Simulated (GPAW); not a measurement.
Input of a GPAW 26.7.0 run:

File run.py:

```python
from ase import Atoms
from ase.dft.bandgap import bandgap
from ase.io import write
from ase.units import GPa
from gpaw import GPAW, PW

atoms = Atoms(['Mo', 'P'],
              cell=[[3.223, 0.03223, 0.0],
                    [-1.5835880012, 2.7750848764, 0.0],
                    [0.0, 0.0, 3.191]],
              scaled_positions=[[0.0, 0.0, 0.0],
                                [0.3333333333, 0.6666666667, 0.5]],
              pbc=True)

calc = GPAW(mode=PW(600),
            xc='PBE',
            kpts={'size': (10, 10, 8), 'gamma': True},
            occupations={'name': 'fermi-dirac', 'width': 0.05},
            nbands=20,
            convergence={'density': 1e-05, 'energy': 1e-05},
            maxiter=150,
            txt='gpaw.txt')
atoms.calc = calc
energy = atoms.get_potential_energy()
forces = atoms.get_forces()
stress = atoms.get_stress()
calc.write('gs.gpw')
write('result.traj', atoms)
print(f'Energy: {energy:.6f} eV')
print('Forces (eV/A):')
print(forces.round(4))
print('Stress (GPa):', (stress / GPa).round(3))
print('Fermi level:', round(calc.get_fermi_level(), 4), 'eV')
print(f'Gap: {bandgap(calc)[0]:.4f} eV, direct: {bandgap(calc, direct=True)[0]:.4f} eV')
```

Potentials or basis: GPAW PAW data sets (gpaw-data 1.2.1), pw.

Launch:

```console
$ OMP_NUM_THREADS=1 python run.py
```

Question: What does it give for the pressure?

Answer: 3.0 GPa.

Question: What does it give for the largest force?

Answer: 0.152 eV/Å.

Question: Predict the band gap on the k mesh.

Answer: None (metal or under the smearing width).

Stress tensor (GPa, compression positive):
```
 3.21 -2.80  0.00
-2.80  3.26  0.00
 0.00  0.00  2.63
```

Caveat: the density grid can change from cell to cell, which puts small steps into energies and stress.

Cost: the PBE single point behind this (2 atoms in its input) took 63 s of wall time on one thread of Arm Neoverse V2. The host was shared, so the time is rough.
